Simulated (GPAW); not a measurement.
# ZrB2 (P6/mmm) in GPAW: further runs

One crystal, ZrB2, is run at these levels: r2SCAN+D4, PBEsol+D3; tasks: relaxation of cell and atoms.

Program: GPAW 26.7.0. These are calculated values, not measurements. Logs are shortened: lines on timing, memory, paths and dates and some standing lists are left out, and cuts for length are marked. The log counts tension as positive stress, the text compression.

### 1 The crystal as given

The structure is hexagonal, space group P6/mmm (No. 191). The conventional cell has a = 3.170 Å, b = 3.170 Å, c = 3.533 Å, α = 90.00°, β = 90.00°, γ = 120.00°. Zr (site symmetry 6/mmm) is surrounded by 12 B at 2.54 Å. B (site symmetry -6m2) is surrounded by 3 B at 1.83 Å.

### 2 Relaxation of cell and atoms, r2SCAN+D4

File run.py:

```python
from ase.calculators.mixing import SumCalculator
from ase.filters import FrechetCellFilter
from ase.io import read, write
from ase.optimize import FIRE
from dftd4.ase import DFTD4
from gpaw import GPAW, PW

atoms = read('ZrB2.xyz')

calc = GPAW(mode=PW(800),
            xc='MGGA_X_R2SCAN+MGGA_C_R2SCAN',
            kpts={'size': (7, 7, 5), 'gamma': True},
            occupations={'name': 'fermi-dirac', 'width': 0.05},
            nbands=20,
            convergence={'density': 1e-05, 'energy': 1e-05},
            maxiter=150,
            txt='gpaw.txt')
atoms.calc = SumCalculator([calc, DFTD4(method='r2scan')])
opt = FIRE(FrechetCellFilter(atoms), trajectory='relax.traj', logfile='-')
done = opt.run(fmax=0.01, steps=40)
calc.write('gs.gpw')
write('result.traj', atoms)
print('Converged:', done)
print('Cell:', atoms.cell.cellpar().round(4))
print('Volume:', round(atoms.get_volume(), 4))
print(atoms.get_scaled_positions().round(5))
```

File ZrB2.xyz:

```xyz
3
Lattice="3.1700000000 0.0000000000 0.0000000000 -1.5850000000 2.7453005300 0.0000000000 0.0000000000 0.0000000000 3.5330000000" Properties=species:S:1:pos:R:3 pbc="T T T"
Zr     0.0000000000      0.0000000000      0.0000000000
B      1.5850000002      0.9151001766      1.7665000000
B     -0.0000000002      1.8302003534      1.7665000000
```

Potentials or basis: GPAW PAW data sets (gpaw-data 1.2.1), pw.

Command:

```bash
> OMP_NUM_THREADS=1 python run.py
```

gpaw.txt:

```text
__  _  _
 | _ |_)|_||  |
 |__||  | ||/\| - 26.7.0

Input parameters:
  mode=PW(ecut=800.0),
  convergence={'density': 1e-05, 'energy': 1e-05},
  kpts=MonkhorstPack(size=(7, 7, 5), gamma=True),
  maxiter=150,
  nbands=20,
  occupations=Occupations(name='fermi-dirac', width=0.05),
  xc=XC(name='MGGA_X_R2SCAN+MGGA_C_R2SCAN')

Diagonalizing LCAO Hamiltonian
Converting LCAO to pw mode

         B  B

       Zr

Atoms  # Å, Bohr magnetons
|   | symbol |         x |        y |        z |    initial magnetic moments |
|---|--------|-----------|----------|----------|-----------------------------|
| 0 |     Zr |  0.000000 | 0.000000 | 0.000000 | ( 0.0000,  0.0000,  0.0000) |
| 1 |      B |  1.585000 | 0.915100 | 1.766500 | ( 0.0000,  0.0000,  0.0000) |
| 2 |      B | -0.000000 | 1.830200 | 1.766500 | ( 0.0000,  0.0000,  0.0000) |

Unit cell  # Å
| periodic |         x |        y |        z |  lengths |     angles |
|----------|-----------|----------|----------|----------|------------|
|      yes |  3.170000 | 0.000000 | 0.000000 | 3.170000 |  90.000000 |
|      yes | -1.585000 | 2.745301 | 0.000000 | 3.170000 |  90.000000 |
|      yes |  0.000000 | 0.000000 | 3.533000 | 3.533000 | 120.000000 |

Number of symmetries: 24
Symmetry operations  # r_c * U_cc + t_c -> r_c
|    | kind |            matrix            |
|----|------|------------------------------|
|  0 |  σ   |  1, 1, 0,  0,-1, 0,  0, 0, 1 |
|  1 |  C2  |  1, 1, 0,  0,-1, 0,  0, 0,-1 |
|  2 |  C6  |  1, 1, 0, -1, 0, 0,  0, 0, 1 |
|  3 |  S6  |  1, 1, 0, -1, 0, 0,  0, 0,-1 |
|  4 |  E   |  1, 0, 0,  0, 1, 0,  0, 0, 1 |
|  5 |  σ   |  1, 0, 0,  0, 1, 0,  0, 0,-1 |
|  6 |  σ   |  1, 0, 0, -1,-1, 0,  0, 0, 1 |
|  7 |  C2  |  1, 0, 0, -1,-1, 0,  0, 0,-1 |
|  8 |  σ   |  0, 1, 0,  1, 0, 0,  0, 0, 1 |
|  9 |  C2  |  0, 1, 0,  1, 0, 0,  0, 0,-1 |
| 10 |  C3  |  0, 1, 0, -1,-1, 0,  0, 0, 1 |
| 11 |  S3  |  0, 1, 0, -1,-1, 0,  0, 0,-1 |
| 12 |  C6  |  0,-1, 0,  1, 1, 0,  0, 0, 1 |
| 13 |  S6  |  0,-1, 0,  1, 1, 0,  0, 0,-1 |
| 14 |  σ   |  0,-1, 0, -1, 0, 0,  0, 0, 1 |
| 15 |  C2  |  0,-1, 0, -1, 0, 0,  0, 0,-1 |
| 16 |  σ   | -1, 0, 0,  1, 1, 0,  0, 0, 1 |
[... 197 lines left out ...]
Stress tensor  # eV/Ang^3
[... 36 lines left out ...]
|   | kind |            matrix            |
|---|------|------------------------------|
| 0 |  E   |  1, 0, 0,  0, 1, 0,  0, 0, 1 |
| 1 |  σ   |  1, 0, 0,  0, 1, 0,  0, 0,-1 |
| 2 |  σ   |  0, 1, 0,  1, 0, 0,  0, 0, 1 |
| 3 |  C2  |  0, 1, 0,  1, 0, 0,  0, 0,-1 |
| 4 |  σ   |  0,-1, 0, -1, 0, 0,  0, 0, 1 |
| 5 |  C2  |  0,-1, 0, -1, 0, 0,  0, 0,-1 |
| 6 |  C2  | -1, 0, 0,  0,-1, 0,  0, 0, 1 |
| 7 |  i   | -1, 0, 0,  0,-1, 0,  0, 0,-1 |
[... 210 lines left out ...]
Atoms  # Å, Bohr magnetons
|   | symbol |        x |        y |         z |    initial magnetic moments |
|---|--------|----------|----------|-----------|-----------------------------|
| 0 |     Zr | 0.000000 | 0.000000 | -0.000000 | ( 0.0000,  0.0000,  0.0000) |
| 1 |      B | 1.583403 | 0.914178 |  1.765299 | ( 0.0000,  0.0000,  0.0000) |
| 2 |      B | 0.000000 | 1.828356 |  1.765299 | ( 0.0000,  0.0000,  0.0000) |

Unit cell  # Å
| periodic |         x |        y |        z |  lengths |     angles |
|----------|-----------|----------|----------|----------|------------|
|      yes |  3.166805 | 0.000000 | 0.000000 | 3.166805 |  90.000000 |
|      yes | -1.583402 | 2.742534 | 0.000000 | 3.166805 |  90.000000 |
|      yes |  0.000000 | 0.000000 | 3.530598 | 3.530598 | 119.999985 |

Number of symmetries: 8
Symmetry operations  # r_c * U_cc + t_c -> r_c
|   | kind |            matrix            |
|---|------|------------------------------|
| 0 |  E   |  1, 0, 0,  0, 1, 0,  0, 0, 1 |
| 1 |  σ   |  1, 0, 0,  0, 1, 0,  0, 0,-1 |
| 2 |  σ   |  0, 1, 0,  1, 0, 0,  0, 0, 1 |
| 3 |  C2  |  0, 1, 0,  1, 0, 0,  0, 0,-1 |
| 4 |  σ   |  0,-1, 0, -1, 0, 0,  0, 0, 1 |
| 5 |  C2  |  0,-1, 0, -1, 0, 0,  0, 0,-1 |
| 6 |  C2  | -1, 0, 0,  0,-1, 0,  0, 0, 1 |
| 7 |  i   | -1, 0, 0,  0,-1, 0,  0, 0,-1 |
[... 214 lines left out ...]
Atoms  # Å, Bohr magnetons
|   | symbol |        x |        y |         z |    initial magnetic moments |
|---|--------|----------|----------|-----------|-----------------------------|
| 0 |     Zr | 0.000000 | 0.000000 | -0.000000 | ( 0.0000,  0.0000,  0.0000) |
| 1 |      B | 1.582048 | 0.913396 |  1.764309 | ( 0.0000,  0.0000,  0.0000) |
| 2 |      B | 0.000000 | 1.826792 |  1.764309 | ( 0.0000,  0.0000,  0.0000) |

Unit cell  # Å
| periodic |         x |        y |         z |  lengths |     angles |
|----------|-----------|----------|-----------|----------|------------|
|      yes |  3.164095 | 0.000001 |  0.000000 | 3.164095 |  90.000000 |
|      yes | -1.582047 | 2.740187 | -0.000000 | 3.164095 |  90.000000 |
|      yes |  0.000000 | 0.000000 |  3.528618 | 3.528618 | 119.999969 |

Number of symmetries: 8
Symmetry operations  # r_c * U_cc + t_c -> r_c
|   | kind |            matrix            |
|---|------|------------------------------|
| 0 |  E   |  1, 0, 0,  0, 1, 0,  0, 0, 1 |
| 1 |  σ   |  1, 0, 0,  0, 1, 0,  0, 0,-1 |
| 2 |  σ   |  0, 1, 0,  1, 0, 0,  0, 0, 1 |
| 3 |  C2  |  0, 1, 0,  1, 0, 0,  0, 0,-1 |
| 4 |  σ   |  0,-1, 0, -1, 0, 0,  0, 0, 1 |
| 5 |  C2  |  0,-1, 0, -1, 0, 0,  0, 0,-1 |
| 6 |  C2  | -1, 0, 0,  0,-1, 0,  0, 0, 1 |
| 7 |  i   | -1, 0, 0,  0,-1, 0,  0, 0,-1 |
[... 934 lines left out ...]
Atoms  # Å, Bohr magnetons
|   | symbol |         x |        y |        z |    initial magnetic moments |
|---|--------|-----------|----------|----------|-----------------------------|
| 0 |     Zr | -0.000000 | 0.000000 | 0.000000 | ( 0.0000,  0.0000,  0.0000) |
| 1 |      B |  1.580736 | 0.912639 | 1.763507 | ( 0.0000,  0.0000,  0.0000) |
| 2 |      B |  0.000001 | 1.825277 | 1.763507 | ( 0.0000,  0.0000,  0.0000) |

Unit cell  # Å
| periodic |         x |         y |        z |  lengths |     angles |
|----------|-----------|-----------|----------|----------|------------|
|      yes |  3.161470 |  0.000001 | 0.000000 | 3.161470 |  90.000000 |
|      yes | -1.580734 |  2.737914 | 0.000000 | 3.161470 |  90.000000 |
|      yes |  0.000000 | -0.000000 | 3.527015 | 3.527015 | 119.999947 |

Number of symmetries: 8
Symmetry operations  # r_c * U_cc + t_c -> r_c
|   | kind |            matrix            |
|---|------|------------------------------|
| 0 |  E   |  1, 0, 0,  0, 1, 0,  0, 0, 1 |
| 1 |  σ   |  1, 0, 0,  0, 1, 0,  0, 0,-1 |
| 2 |  σ   |  0, 1, 0,  1, 0, 0,  0, 0, 1 |
| 3 |  C2  |  0, 1, 0,  1, 0, 0,  0, 0,-1 |
| 4 |  σ   |  0,-1, 0, -1, 0, 0,  0, 0, 1 |
| 5 |  C2  |  0,-1, 0, -1, 0, 0,  0, 0,-1 |
| 6 |  C2  | -1, 0, 0,  0,-1, 0,  0, 0, 1 |
| 7 |  i   | -1, 0, 0,  0,-1, 0,  0, 0,-1 |
[... 921 lines left out ...]
Forces  # eV/Ang
|        x |        y |       z |
|----------|----------|---------|
|  0.00000 |  0.00000 | 0.00000 |  # Zr   0
| -0.00000 |  0.00000 | 0.00000 |  # B    1
|  0.00000 | -0.00000 | 0.00000 |  # B    2

# Writing to gs.gpw (mode='')
```

It took 21 min on 1 thread of Arm Neoverse V1, shared host; peak memory 1 GiB.

What came out:

```
Free energy                            : -36.8816 eV
Relaxed volume                         : 10.18 Å³/atom
Relaxed cell                           : a = 3.162 Å, b = 3.162 Å, c = 3.528 Å, α = 90.00°, β = 90.00°, γ = 120.00°
Space group after relaxing (to 0.05 Å) : P6/mmm (No. 191)
Energy gained by relaxing              : 0.2 meV/atom
Ionic steps                            : 11
Pressure after relaxing                : 0.1 GPa
Band gap on the k mesh                 : none (metal or under the smearing width)
Dispersion energy per atom             : -0.117 eV
```

Step by step:
```tsv
step	energy change (eV)	largest force (eV/Å)	pressure (GPa)	volume (Å³)
1	0.0000	0.0000	-1.48	30.75
2	-0.0002	0.0000	-1.25	30.72
3	-0.0005	0.0000	-0.82	30.66
4	-0.0006	0.0000	-0.26	30.59
5	-0.0005	0.0000	0.34	30.52
6	-0.0005	0.0000	0.33	30.52
7	-0.0005	0.0000	0.30	30.52
8	-0.0005	0.0000	0.26	30.53
9	-0.0006	0.0000	0.22	30.54
10	-0.0006	0.0000	0.16	30.54
11	-0.0006	0.0000	0.10	30.55
```

Final structure:
```
Zr B
1.0
     3.16216    0.00000    0.00000
    -1.58108    2.73851    0.00000
     0.00000    0.00000    3.52788
Zr B
1 2
Direct
  0.00000 0.00000 0.00000
  0.66667 0.33333 0.50000
  0.33333 0.66667 0.50000
```

Caveat: the real-space grid changes only in steps as the cell moves; the PAW data sets were made with another functional, which shifts forces and pressure a little; pairwise dispersion overbinds metals, which lowers pressure and volume.

### 3 Relaxation of cell and atoms, PBEsol+D3

File run.py:

```python
from ase.calculators.mixing import SumCalculator
from ase.filters import FrechetCellFilter
from ase.io import write
from ase.optimize import BFGS
from ase.spacegroup import crystal
from dftd3.ase import DFTD3
from gpaw import GPAW, PW, setup_paths

setup_paths.insert(0, '.')

# Zr 1a
# B 2d
atoms = crystal(['Zr', 'B'],
                basis=[[0.0, 0.0, 0.0],
                       [0.6666666667, 0.3333333333, 0.5]],
                spacegroup=191, setting=1,  # P6/mmm
                cellpar=[3.17, 3.17, 3.533, 90.0, 90.0, 120.0],
                primitive_cell=True)

calc = GPAW(mode=PW(800),
            xc='PBEsol',
            kpts={'size': (7, 7, 5), 'gamma': True},
            occupations={'name': 'fermi-dirac', 'width': 0.05},
            nbands=20,
            convergence={'density': 1e-05, 'energy': 1e-05},
            maxiter=150,
            txt='gpaw.txt')
atoms.calc = SumCalculator([calc, DFTD3(method='pbesol', damping='d3zero')])
opt = BFGS(FrechetCellFilter(atoms), trajectory='relax.traj', logfile='-')
done = opt.run(fmax=0.02, steps=60)
calc.write('gs.gpw')
write('result.traj', atoms)
print('Converged:', done)
print('Cell:', atoms.cell.cellpar().round(4))
print('Volume:', round(atoms.get_volume(), 4))
print(atoms.get_scaled_positions().round(5))
```

Potentials or basis: PAW data sets generated in the run's folder for this functional, pw.

Command:

```bash
> gpaw-setup -f PBEsol B Zr
> OMP_NUM_THREADS=1 python run.py
```

Wall time 80 s (1 thread of Arm Neoverse V1, shared host); peak memory 0.23 GiB.

It converged, with:

```
Free energy                            : -26.0870 eV
Relaxed volume                         : 9.90 Å³/atom
Relaxed cell                           : a = 3.139 Å, b = 3.139 Å, c = 3.478 Å, α = 90.00°, β = 90.00°, γ = 120.00°
Space group after relaxing (to 0.05 Å) : P6/mmm (No. 191)
Energy gained by relaxing              : 9.7 meV/atom
Ionic steps                            : 7
Pressure after relaxing                : -0.1 GPa
Band gap on the k mesh                 : none (metal or under the smearing width)
Dispersion energy per atom             : -0.230 eV
```

Step by step:
```tsv
step	energy change (eV)	largest force (eV/Å)	pressure (GPa)	volume (Å³)
1	0.0000	0.0000	-8.64	30.75
2	-0.0114	0.0000	-6.81	30.50
3	-0.0287	0.0000	0.30	29.65
4	-0.0288	0.0000	0.04	29.67
5	-0.0289	0.0000	-0.18	29.70
6	-0.0291	0.0000	-0.24	29.70
7	-0.0291	0.0000	-0.11	29.69
```

Final structure:
```
CELL_PARAMETERS angstrom
3.13939 0.00000 0.00000
-1.56969 2.71879 0.00000
0.00000 0.00000 3.47812
ATOMIC_POSITIONS crystal
Zr 0.00000 0.00000 0.00000
B 0.66667 0.33333 0.50000
B 0.33333 0.66667 0.50000
```

Levels at points of the mesh, in eV from the Fermi level:
```csv
k point,band 6,band 7,band 8,band 9,band 10,band 11,band 12,band 13
"(0.00, 0.00, 0.00)",-2.40,-2.40,-2.35,-1.93,3.88,3.88,4.75,4.75
```

Caveat: the real-space grid changes only in steps as the cell moves; pairwise dispersion overbinds metals, which lowers pressure and volume.
